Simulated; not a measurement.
Runs of the program on PbO (Litharge). The structure is tetragonal, space group P4/nmm (No. 129). Conventional cell: a = 3.990 Å, b = 3.990 Å, c = 5.010 Å, α = 90.00°, β = 90.00°, γ = 90.00°. Around Pb (site symmetry 4mm) lie 4 O at 2.33 Å. O (site symmetry -4m2) is surrounded by 4 Pb at 2.33 Å.

| share of exact exchange | gap on the mesh (eV) | pressure (GPa) | largest force (eV/Å) |
| --- | --- | --- | --- |
| 0.25 | (d) | (a) | 0.65 |
| 0.3 | 1.97 | -1.6 | (b) |
| 0.5 | 2.56 | -4.5 | (c) |
| 0.4 | 2.26 | -3.1 | 1.00 |

Alike in all rows: task single point; level HSE06 form with a typed share of exact exchange; potentials or basis built-in PAW; no spin polarisation; cell as given; k mesh 4 × 4 × 3; cutoff (eV) 420; smearing fermi-dirac 0.05 eV.

Q: Estimate the missing entries.

A: (a) -0.9; (b) 0.77; (c) 1.23; (d) 1.82.

Caveats: odd divisions of the mesh miss points on the zone boundary, where band edges often lie, so the gap on the mesh can be too wide; spin-orbit coupling is left out, which as a rule narrows the gap of such compounds by several tenths of an eV; the PAW data sets come from PBE, with cores solved anew for the run's functional, which leaves a small shift of forces and pressure; the thresholds are loose for stress; forces of over 1 eV/Å show positions far from the minimum, so gaps and moduli don't describe the material at rest (some runs).

A k mesh can miss the band edges, and the runs leave out spin-orbit coupling on Pb.

Timing: 4 timed runs behind this (inputs of 4 atoms) took 17 to 21 s of wall time each, on 2 threads of Intel Xeon 6975P-C (Granite Rapids). Launch command: `dft run input.yaml --threads 2 --pin off --max-ram 5632MiB --backend cpu --events-out ev --progress --plain --runs-dir out`. The hosts were shared, and the program was a development build.
